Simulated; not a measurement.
## Point defect: O on a Hf site in HfO$_{2}$

These are results of DFT PBEsol, scalar-relativistic, plane waves, PAW, not measurements. Run with 420 eV cutoff, 2×2×2 k-mesh, shifted by half a step, Gaussian smearing of 0.01 eV, collinear spin in charge +1 alone.

Host crystal, relaxed:

```
CELL_PARAMETERS angstrom
4.83012 0.00000 0.00000
0.00000 4.83012 0.00000
0.00000 0.00000 3.20972
ATOMIC_POSITIONS crystal
Hf 0.00000 0.00000 0.00000
Hf 0.50000 0.50000 0.50000
O 0.19497 0.80503 0.50000
O 0.30503 0.30503 0.00000
O 0.69497 0.69497 0.00000
O 0.80503 0.19497 0.50000
```

Supercell of 48 atoms, rows in host cell vectors: -1 1 2; 1 1 -2; -1 -1 -2. Atoms relax at the host's cell, keeping the symmetry that the supercell leaves at the site. The cell is small, so energies carry finite-size errors of tenths of an eV. The host's Kohn–Sham gap is 3.89 eV. Atoms are taken from and returned to the elements' standard states. Charged cells are corrected for image charges with the computed static dielectric tensor (mean 28.6) and aligned with the host's potential at far atoms (alignment terms reach 1.82 eV). No band-filling term is added, and the Fermi level counts from the host's valence band top.

Spin-orbit coupling is left out, which matters for the bands and energies of heavy elements. Starting moments were lost in some runs.

Defect: O on a Hf site at (0.000, 0.000, 0.000) of the host cell.

Question: What is the formation energy of the neutral defect?

Answer: 18.52 eV.

Question: Does the neutral defect carry a moment, and how do its surroundings relax?

Answer: The neutral run had no spin polarisation, so a moment wasn't tested. The nearest neighbours before are 6 O at 2.08 Å; after relaxation the atoms near the site are 2 O at 2.02 Å, 4 O at 2.05 Å; the largest move is 0.07 Å.

Question: Charges +2, +1, 0 were computed. Which is stable where in the gap?

Answer: Among the charges computed the stable one is 0 at the valence band top and stays so across the gap. In charge +2, +1 the extra carrier would gain by moving to a band edge of the host, so it isn't bound in the gap. In charge +1 the cell has partly filled bands: a level of the defect may be part filled, the carrier may sit in the host's bands, or levels may cross between the k points, so transitions that involve it are doubtful. Levels between neighbouring charges: (+2/+1) -0.40 eV, (+1/0) -0.13 eV.

Run times: 6 of the runs behind this (inputs of 2 to 48 atoms) needed 4.8 s to 3.7 min of wall time each (median 85 s), on 1 to 4 threads of AMD EPYC 9B14 (Zen 4) or Arm Neoverse V2 (where recorded). For example: PBEsol single point, 11 s on 4 threads; PBEsol relaxation (3 runs), 2.6 to 3.7 min each on 4 threads. Launch command of the longest: `dft run input.yaml --threads 4 --pin off --max-ram 10240MiB --backend cpu --events-out ev --progress --plain --runs-dir out`. Each time covers all that its run computed. Some machines were shared, so the times are rough. The program was a development build.
